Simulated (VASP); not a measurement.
# HBr (Fmmm) in VASP: a series of runs

Runs on HBr. Level: PBE. Tasks: electric field gradients.

Program: VASP 6.6.1. These are calculated values, not measurements. Logs are shortened: lines on timing, memory, paths and dates and some standing lists are left out, and cuts for length are marked.

**1. Starting point**

The structure is orthorhombic, space group Fmmm (No. 69). Conventional cell: a = 5.555 Å, b = 5.640 Å, c = 6.063 Å, α = 90.00°, β = 90.00°, γ = 90.00°. H (site symmetry mmm) has 6 Br at 2.78 to 3.03 Å as nearest neighbours. Br (site symmetry mmm) has 6 H at 2.78 to 3.03 Å as nearest neighbours.

**2. Electric field gradients, PBE**

Contents of INCAR:

```
PREC     = Accurate       # precision mode
ENCUT    = 520            # plane-wave cutoff, eV
EDIFF    = 1E-8           # SCF threshold, eV
ISMEAR   = -1             # smearing method
SIGMA    = 0.02           # smearing width, eV
LREAL    = F              # projectors in reciprocal space
LASPH    = T              # aspherical terms in the spheres
NELM     = 60             # most SCF steps
ALGO     = Normal         # electronic algorithm
ISIF     = 2              # what is computed and relaxed
LWAVE    = F              # write WAVECAR
LCHARG   = F              # write CHGCAR
GGA      = PE             # functional
LEFG     = T            
NBANDS   = 11             # bands
```

Contents of KPOINTS:

```
regular mesh
0
Gamma
  7 7 7
```

Contents of POSCAR:

```
HBr
1.0
    0.0000000000      2.8200000000      3.0315000000
    2.7775000000      0.0000000000      3.0315000000
    2.7775000000      2.8200000000      0.0000000000
H Br
1 1
Direct
    0.0000000000      0.0000000000      0.0000000000
    0.5000000000      0.5000000000      0.5000000000
```

Potentials or basis: VASP PAW PBE potentials, release 64 (H, Br).

Started as:

```sh
cat potpaw_PBE.64/H/POTCAR potpaw_PBE.64/Br/POTCAR > POTCAR
mpirun -np 1 vasp_std > vasp.out
```

OUTCAR:

```text
PREC = Accurate
   ENCUT = 520
   EDIFF = 1E-8
   ISMEAR = -1
   LREAL = F
   LASPH = T
   NELM = 60
   ISIF = 2
   GGA = PE

 ion  position               nearest neighbor table
   1  0.000  0.000  0.000-
   2  0.500  0.500  0.500-

  LATTYP: Found a face centered orthorhombic cell.
 ALAT       =     5.5550000000
 B/A-ratio  =     1.0153015302
 C/A-ratio  =     1.0914491449

  Lattice vectors:

 A1 = (   0.0000000000,   2.8200000000,   3.0315000000)
 A2 = (   2.7775000000,   0.0000000000,   3.0315000000)
 A3 = (   2.7775000000,   2.8200000000,   0.0000000000)

Analysis of symmetry for initial positions (statically):
=====================================================================
 Subroutine PRICEL returns:
 Original cell was already a primitive cell.

 Routine SETGRP: Setting up the symmetry group for a
 face centered orthorhombic supercell.

 Subroutine GETGRP returns: Found  8 space group operations
 (whereof  8 operations were pure point group operations)
 out of a pool of  8 trial point group operations.

The static configuration has the point symmetry D_2h.

Analysis of symmetry for dynamics (positions and initial velocities):
=====================================================================
 Subroutine PRICEL returns:
 Original cell was already a primitive cell.

 Routine SETGRP: Setting up the symmetry group for a
 face centered orthorhombic supercell.

 Subroutine GETGRP returns: Found  8 space group operations
 (whereof  8 operations were pure point group operations)
 out of a pool of  8 trial point group operations.

The dynamic configuration has the point symmetry D_2h.

 Subroutine INISYM returns: Found  8 space group operations
 (whereof  8 operations are pure point group operations),
 and found     1 'primitive' translations

----------------------------------------------------------------------------------------

                                     Primitive cell

  volume of cell :      47.4888

  direct lattice vectors                    reciprocal lattice vectors
     0.000000000  2.820000000  3.031500000    -0.180018002  0.177304965  0.164934851
     2.777500000  0.000000000  3.031500000     0.180018002 -0.177304965  0.164934851
[... 132 lines left out ...]

 E-fermi :  -1.9888     XC(G=0):  -7.5750

 val. band max:       -1.9952398026   @ k =   0.0000   0.0000   0.0000
 cond. band min:      -1.9220302097   @ k =   0.0000   0.0000   0.0000
 fundamental gap:      0.0732095929
 Fermi energy:        -1.9888438713

 k-point     1 :       0.0000    0.0000    0.0000
  band No.  band energies     occupation
      1     -15.3024      2.00000
      2      -2.4995      2.00000
      3      -2.0318      1.79086
      4      -1.9952      1.15855
      5      -1.9220      0.06840
      6       7.9128      0.00000
      7       9.0522      0.00000
      8       9.5829      0.00000
      9       9.6856      0.00000
     10      11.5561      0.00000
     11      12.0266      0.00000
[... 309 lines left out ...]
 k-point    24 :       0.2857    0.1429    0.1429
  band No.  band energies     occupation
      1     -15.1633      2.00000
      2      -3.8874      2.00000
      3      -2.3620      2.00000
      4      -2.0421      1.86984
      5      -0.7743      0.00000
      6       6.8431      0.00000
      7       8.2753      0.00000
      8       9.2839      0.00000
      9       9.9446      0.00000
     10      10.8467      0.00000
     11      12.5495      0.00000

 [... further k-points ...]

------------------------ aborting loop because EDIFF is reached ----------------------------------------

  FORCE on cell =-STRESS in cart. coord.  units (eV):
  Direction    XX          YY          ZZ          XY          YZ          ZX
  --------------------------------------------------------------------------------------
  -------------------------------------------------------------------------------------
  Total       -2.7548691     -2.3857912     -1.1746968     -0.0000000      0.0000000      0.0000000
  in kB      -92.9438818    -80.4919160    -39.6319663     -0.0000000      0.0000000      0.0000000
  external PRESSURE =     -71.0225880 kB  Pullay stress =       0.0000000 kB

 VOLUME and BASIS-vectors are now :
 -----------------------------------------------------------------------------
  energy-cutoff  :      520.00
  volume of cell :       47.49
      direct lattice vectors                 reciprocal lattice vectors
     0.000000000  2.820000000  3.031500000    -0.180018002  0.177304965  0.164934851
     2.777500000  0.000000000  3.031500000     0.180018002 -0.177304965  0.164934851
     2.777500000  2.820000000  0.000000000     0.180018002  0.177304965 -0.164934851

 POSITION                                       TOTAL-FORCE (eV/Angst)
 -----------------------------------------------------------------------------------
      0.00000      0.00000      0.00000         0.000000     -0.000000      0.000000
      2.77750      2.82000      3.03150        -0.000000      0.000000      0.000000
 -----------------------------------------------------------------------------------
    total drift:                               -0.000000     -0.000000      0.000000

  FREE ENERGIE OF THE ION-ELECTRON SYSTEM (eV)
  ---------------------------------------------------
  free  energy   TOTEN  =        -2.6551426648 eV

  energy  without entropy=       -2.6533306610  energy(sigma->0) =       -2.65423666

 Electric field gradients (V/A^2)
---------------------------------------------------------------------
 ion       V_xx      V_yy      V_zz      V_xy      V_xz      V_yz
---------------------------------------------------------------------
   1      -0.301    -0.148     0.449    -0.000    -0.000    -0.000
   2     102.043    50.765  -152.808     0.000     0.001     0.001
---------------------------------------------------------------------

 Electric field gradients after diagonalization (V/A^2)
 (convention: |V_zz| > |V_xx| > |V_yy|)
----------------------------------------------------------------------
 ion       V_xx      V_yy      V_zz     asymmetry (V_yy - V_xx)/ V_zz
----------------------------------------------------------------------
   1      -0.301    -0.148     0.449       0.339
   2     102.043    50.765  -152.808       0.336
----------------------------------------------------------------------

           NMR quadrupolar parameters

 Cq : quadrupolar parameter    Cq=e*Q*V_zz/h
 eta: asymmetry parameters     (V_yy - V_xx)/ V_zz
 Q  : nuclear electric quadrupole moment in mb (millibarn)
----------------------------------------------------------------------
 ion       Cq(MHz)       eta       Q (mb)
----------------------------------------------------------------------
   1       0.001       0.339       1.000
   2      -0.369       0.336       1.000
----------------------------------------------------------------------
```

Run time: 18 s. Hardware: 1 thread of AMD EPYC 9R45 (Zen 5), shared host; peak memory 0.16 GiB.

Results:

- Free energy: -2.6551 eV
- Pressure: -7.1 GPa
- Band gap on the k mesh: none (metal or under the smearing width)

Stress tensor (GPa, compression positive):
```
-9.29  0.00  0.00
 0.00 -8.05  0.00
 0.00  0.00 -3.96
```

Electric field gradients, principal values (V/Å²):
```
atom     Vxx      Vyy       Vzz
 1 H  -0.148   -0.301     0.449
2 Br  50.765  102.043  -152.808
```

**3. Electric field gradients, PBE**

Contents of INCAR:

```
SYSTEM = HBr
ALGO = Fast
EDIFF = 1E-8
ENCUT = 520
GGA = PE
ISIF = 2
ISMEAR = -1
LASPH = .True.
LCHARG = .False.
LEFG = .True.
LREAL = .False.
LWAVE = .False.
NBANDS = 11
NELM = 80
PREC = Accurate
SIGMA = 0.02
```

Contents of KPOINTS:

```
k-points
0
Gamma
  7 7 7
  0 0 0
```

POSCAR is that of step 2.

Potentials or basis: VASP PAW PBE potentials, release 64 (H, Br).

Started as:

```sh
cat potpaw_PBE.64/H/POTCAR potpaw_PBE.64/Br/POTCAR > POTCAR
mpirun -np 1 vasp_std > vasp.out
```

OUTCAR:

```text
SYSTEM = HBr
   EDIFF = 1E-8
   ENCUT = 520
   GGA = PE
   ISIF = 2
   ISMEAR = -1
   LASPH = .True.
   LREAL = .False.
   NELM = 80
   PREC = Accurate

 ion  position               nearest neighbor table
   1  0.000  0.000  0.000-
   2  0.500  0.500  0.500-

  LATTYP: Found a face centered orthorhombic cell.
 ALAT       =     5.5550000000
 B/A-ratio  =     1.0153015302
 C/A-ratio  =     1.0914491449

  Lattice vectors:

 A1 = (   0.0000000000,   2.8200000000,   3.0315000000)
 A2 = (   2.7775000000,   0.0000000000,   3.0315000000)
 A3 = (   2.7775000000,   2.8200000000,   0.0000000000)

Analysis of symmetry for initial positions (statically):
=====================================================================
 Subroutine PRICEL returns:
 Original cell was already a primitive cell.

 Routine SETGRP: Setting up the symmetry group for a
 face centered orthorhombic supercell.

 Subroutine GETGRP returns: Found  8 space group operations
 (whereof  8 operations were pure point group operations)
 out of a pool of  8 trial point group operations.

The static configuration has the point symmetry D_2h.

Analysis of symmetry for dynamics (positions and initial velocities):
=====================================================================
 Subroutine PRICEL returns:
 Original cell was already a primitive cell.

 Routine SETGRP: Setting up the symmetry group for a
 face centered orthorhombic supercell.

 Subroutine GETGRP returns: Found  8 space group operations
[... 481 lines left out ...]
 k-point    24 :       0.2857    0.1429    0.1429
  band No.  band energies     occupation
      1     -15.1633      2.00000
      2      -3.8873      2.00000
      3      -2.3620      2.00000
      4      -2.0421      1.86984
      5      -0.7742      0.00000
      6       6.8431      0.00000
      7       8.2753      0.00000
      8       9.2839      0.00000
      9       9.9446      0.00000
     10      10.8467      0.00000
     11      12.5495      0.00000

 [... further k-points ...]

------------------------ aborting loop because EDIFF is reached ----------------------------------------

  FORCE on cell =-STRESS in cart. coord.  units (eV):
  Direction    XX          YY          ZZ          XY          YZ          ZX
  --------------------------------------------------------------------------------------
  -------------------------------------------------------------------------------------
  Total       -2.7552058     -2.3861532     -1.1750194     -0.0000000      0.0000000      0.0000000
  in kB      -92.9552402    -80.5041309    -39.6428508     -0.0000000      0.0000000      0.0000000
  external PRESSURE =     -71.0340740 kB  Pullay stress =       0.0000000 kB

 VOLUME and BASIS-vectors are now :
 -----------------------------------------------------------------------------
  energy-cutoff  :      520.00
  volume of cell :       47.49
      direct lattice vectors                 reciprocal lattice vectors
     0.000000000  2.820000000  3.031500000    -0.180018002  0.177304965  0.164934851
     2.777500000  0.000000000  3.031500000     0.180018002 -0.177304965  0.164934851
     2.777500000  2.820000000  0.000000000     0.180018002  0.177304965 -0.164934851

 POSITION                                       TOTAL-FORCE (eV/Angst)
 -----------------------------------------------------------------------------------
      0.00000      0.00000      0.00000         0.000000      0.000000      0.000000
      2.77750      2.82000      3.03150         0.000000     -0.000000      0.000000
 -----------------------------------------------------------------------------------
    total drift:                               -0.000000     -0.000000      0.000000

  FREE ENERGIE OF THE ION-ELECTRON SYSTEM (eV)
  ---------------------------------------------------
  free  energy   TOTEN  =        -2.6551426692 eV

  energy  without entropy=       -2.6533306487  energy(sigma->0) =       -2.65423666

 Electric field gradients (V/A^2)
---------------------------------------------------------------------
 ion       V_xx      V_yy      V_zz      V_xy      V_xz      V_yz
---------------------------------------------------------------------
   1      -0.301    -0.148     0.449    -0.000    -0.000    -0.000
   2     102.037    50.758  -152.796     0.000     0.001     0.001
---------------------------------------------------------------------

 Electric field gradients after diagonalization (V/A^2)
 (convention: |V_zz| > |V_xx| > |V_yy|)
----------------------------------------------------------------------
 ion       V_xx      V_yy      V_zz     asymmetry (V_yy - V_xx)/ V_zz
----------------------------------------------------------------------
   1      -0.301    -0.148     0.449       0.339
   2     102.037    50.758  -152.796       0.336
----------------------------------------------------------------------

           NMR quadrupolar parameters

 Cq : quadrupolar parameter    Cq=e*Q*V_zz/h
 eta: asymmetry parameters     (V_yy - V_xx)/ V_zz
 Q  : nuclear electric quadrupole moment in mb (millibarn)
----------------------------------------------------------------------
 ion       Cq(MHz)       eta       Q (mb)
----------------------------------------------------------------------
   1       0.001       0.339       1.000
   2      -0.369       0.336       1.000
----------------------------------------------------------------------
```

stdout:

```text
POSCAR found type information on POSCAR H Br
 POSCAR found :  2 types and       2 ions
 scaLAPACK will be used
 LDA part: xc-table for (Slater+PW92), standard interpolation
 POSCAR, INCAR and KPOINTS ok, starting setup
 FFT: planning ... GRIDC
 FFT: planning ... GRID_SOFT
 FFT: planning ... GRID
 WAVECAR not read
 entering main loop
ion   1

ion   2
```

Run time: 23 s. Hardware: 1 thread of AMD EPYC 9R45 (Zen 5), shared host; peak memory 0.16 GiB.

Results:

```yaml
Free_energy: -2.6551 eV
Pressure: -7.1 GPa
Band_gap_on_the_k_mesh: none (metal or under the smearing width)
```

Electric field gradients, principal values (V/Å²):
```csv
atom,Vxx,Vyy,Vzz
1 H,-0.148,-0.301,0.449
2 Br,50.758,102.037,-152.796
```

**4. Electric field gradients, PBE (volume scaled by 1.06, PAW files)**

Contents of INCAR:

```
SYSTEM = HBr
PREC     = Accurate       ! precision mode
ENCUT    = 520            ! plane-wave cutoff, eV
EDIFF    = 1E-8           ! SCF threshold, eV
ISMEAR   = -1             ! smearing method
SIGMA    = 0.02           ! smearing width, eV
LREAL    = .False.        ! projectors in reciprocal space
LASPH    = .True.         ! aspherical terms in the spheres
NELM     = 60             ! most SCF steps
ALGO     = Normal         ! electronic algorithm
ISIF     = 2              ! what is computed and relaxed
LWAVE    = .False.        ! write WAVECAR
LCHARG   = .False.        ! write CHGCAR
GGA      = PE             ! functional
LEFG     = .True.       
NBANDS   = 11             ! bands
```

Contents of KPOINTS:

```
Automatic mesh
0
Gamma
  7 7 7
  0 0 0
```

Contents of POSCAR:

```
HBr
1.0
    0.0000000000      2.8753081592      3.0909562712
    2.8319746143      0.0000000000      3.0909562712
    2.8319746143      2.8753081592      0.0000000000
H Br
1 1
Direct
    0.0000000000      0.0000000000      0.0000000000
    0.5000000000      0.5000000000      0.5000000000
```

Potentials or basis: VASP PAW PBE potentials, release 64 (H, Br).

Started as:

```sh
cat potpaw_PBE.64/H/POTCAR potpaw_PBE.64/Br/POTCAR > POTCAR
mpirun -np 1 vasp_std > vasp.out
```

OUTCAR:

```text
SYSTEM = HBr
   PREC = Accurate
   ENCUT = 520
   EDIFF = 1E-8
   ISMEAR = -1
   LREAL = .False.
   LASPH = .True.
   NELM = 60
   ISIF = 2
   GGA = PE

 ion  position               nearest neighbor table
   1  0.000  0.000  0.000-
   2  0.500  0.500  0.500-

  LATTYP: Found a face centered orthorhombic cell.
 ALAT       =     5.6639492286
 B/A-ratio  =     1.0153015301
 C/A-ratio  =     1.0914491449

  Lattice vectors:

[... 547 lines left out ...]
    total drift:                               -0.000000     -0.000000      0.000000

  FREE ENERGIE OF THE ION-ELECTRON SYSTEM (eV)
  ---------------------------------------------------
  free  energy   TOTEN  =        -2.5309290075 eV

  energy  without entropy=       -2.5290687051  energy(sigma->0) =       -2.52999886

 Electric field gradients (V/A^2)
---------------------------------------------------------------------
 ion       V_xx      V_yy      V_zz      V_xy      V_xz      V_yz
---------------------------------------------------------------------
   1      -0.292    -0.144     0.436    -0.000    -0.001    -0.001
   2     101.632    49.873  -151.505    -0.000     0.001     0.000
---------------------------------------------------------------------

 Electric field gradients after diagonalization (V/A^2)
 (convention: |V_zz| > |V_xx| > |V_yy|)
----------------------------------------------------------------------
 ion       V_xx      V_yy      V_zz     asymmetry (V_yy - V_xx)/ V_zz
----------------------------------------------------------------------
   1      -0.292    -0.144     0.436       0.341
   2     101.632    49.873  -151.505       0.342
----------------------------------------------------------------------

           NMR quadrupolar parameters

 Cq : quadrupolar parameter    Cq=e*Q*V_zz/h
 eta: asymmetry parameters     (V_yy - V_xx)/ V_zz
 Q  : nuclear electric quadrupole moment in mb (millibarn)
----------------------------------------------------------------------
 ion       Cq(MHz)       eta       Q (mb)
----------------------------------------------------------------------
   1       0.001       0.341       1.000
   2      -0.366       0.342       1.000
----------------------------------------------------------------------
```

stdout:

```text
POSCAR found type information on POSCAR H Br
 POSCAR found :  2 types and       2 ions
 scaLAPACK will be used
 LDA part: xc-table for (Slater+PW92), standard interpolation
 POSCAR, INCAR and KPOINTS ok, starting setup
 FFT: planning ... GRIDC
 FFT: planning ... GRID_SOFT
 FFT: planning ... GRID
 WAVECAR not read
 entering main loop
ion   1

ion   2
```

It took 19 s on 1 thread of AMD EPYC 9R45 (Zen 5), shared host; peak memory 0.16 GiB.

Results:

```
Free energy            : -2.5309 eV
Pressure               : -6.9 GPa
Band gap on the k mesh : none (metal or under the smearing width)
```

Electric field gradients, principal values (V/Å²):
```
atom     Vxx      Vyy       Vzz
 1 H  -0.144   -0.292     0.436
2 Br  49.873  101.632  -151.505
```
